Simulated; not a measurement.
The system is Sr2NiWO6.

```xyz
10
Lattice="-2.7786 2.7786 3.9566 2.7786 -2.7786 3.9566 2.7786 2.7786 -3.9566" Properties=species:S:1:pos:R:3 pbc="T T T"
W     0.0000    0.0000    3.9566
Sr    2.7786    0.0000    1.9783
Sr    0.0000    2.7786    1.9783
Ni    0.0000    0.0000    0.0000
O     0.0000    0.0000    5.8953
O     0.0000    0.0000    2.0178
O     1.2615    3.9511    0.0000
O     1.1725    1.5171    3.9566
O     1.5171   -1.1725    3.9565
O     1.6060    1.2615    0.0000
```

Base run:

| Quantity | Value |
| --- | --- |
| Program | unnamed code |
| Functional | PBEsol |
| Potentials or basis | all-electron LAPW, scalar-relativistic |
| Cutoff | 468 eV (chosen from the basis error) |
| Basis error allowed | 0.002 eV/atom |
| k mesh | 7 × 7 × 7 |
| Occupations | fermi-dirac, width 0.05 eV |
| Spin | collinear spin, ferromagnetic start |
| Starting moments | [0.0, 0.0, 0.0, 1.0, 0.0, 0.0, 0.0, 0.0, 0.0, 0.0] μB |

Its results: band gap on the k mesh 0.87 eV, indirect (least direct gap 0.96 eV); pressure -3.0 GPa; net moment 2.00 μB per cell; site moments W +0.04; Sr -0.00; Ni +1.60; O +0.06 μB; largest force 0.398 eV/Å.

Problem. The run is repeated on the same cell with these changes: functional from PBEsol to LDA. What comes out?

Solution. Band gap on the k mesh 0.53 eV, indirect (least direct gap 0.64 eV); pressure -8.4 GPa; net moment 2.00 μB per cell; site moments W +0.03; Sr -0.00; Ni +1.57; O +0.06, +0.07 μB; largest force 0.427 eV/Å.

LDA binds more tightly than PBEsol, so the same cell stands under less pressure.

Caveats: spin-orbit coupling is left out, which moves the levels of the heavy elements; a cell with one magnetic atom can't hold antiferromagnetic order, which such compounds often take.

A k mesh can miss the band edges.

Wall times with 10 atoms in the input: LDA band structure, 1.8 min; PBEsol band structure, 2 min. They ran on 8 threads of Intel Xeon Platinum 8488C (Sapphire Rapids). Launch command: `dft run input.yaml --threads 8 --pin off --max-ram 28672MiB --backend cpu --events-out ev --progress --plain --runs-dir out`. Each time covers all that its run computed. The hosts were shared with other jobs. The program was a development build.
